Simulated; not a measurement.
CaF₂: generalised stacking fault

Method: DFT PBE, scalar-relativistic, plane waves, PAW. Cutoff 420 eV, Γ-centred 7×7×3 k-points, Gaussian smearing of 0.05 eV. No spin polarisation. Energies are free energies at this smearing, counted from the undisturbed cell; pressure is positive in compression.

The undisturbed cell (as given, not relaxed at this level; it stands at 2.2 GPa):

```
Ca F
1.0
     2.73125   -2.73125    0.00000
     2.73125    0.00000   -2.73125
     5.46250    5.46250    5.46250
Ca F
3 6
Direct
  0.66667 0.66667 0.16668
  0.00000 0.00000 0.83335
  0.33333 0.33333 0.50002
  0.66667 0.66667 0.41668
  0.00000 0.00000 0.08335
  0.33333 0.33333 0.75002
  0.66667 0.66667 0.91668
  0.00000 0.00000 0.58335
  0.33333 0.33333 0.25002
```

The cut lies on the cell's a–b face, a (1 1 1) plane (indices in the standard cell, whose axes needn't be the Cartesian ones shown) of area 12.92 Å², between layers 1.58 Å apart. Vector c is tilted by f times 1·a + 0·b (length 3.863 Å) with the atoms' Cartesian places fixed: one unrelaxed fault a cell.

```tsv
f	γ (mJ/m²)
0.0000	0
0.1000	162
0.2000	652
0.3000	1409
0.4000	2169
0.5000	2499
```

Task: Predict the gap on the mesh (eV) at each point.

Result:
```
     f gap on the mesh (eV)
0.0000                  7.33
0.1000                  7.11
0.2000                  6.58
0.3000                  5.84
0.4000                  5.18
0.5000                  4.91
```

Cost: 6 of the runs behind this (PBE single point; inputs of 9 atoms) needed 1.2 to 3.5 s of wall time each (median 3.2 s), on 2 threads of AMD EPYC 9R45 (Zen 5). Launch command: `dft run input.yaml --threads 2 --pin off --max-ram 5120MiB --backend cpu --events-out ev --progress --plain --runs-dir out`. The hosts were shared, and the program was a development build.
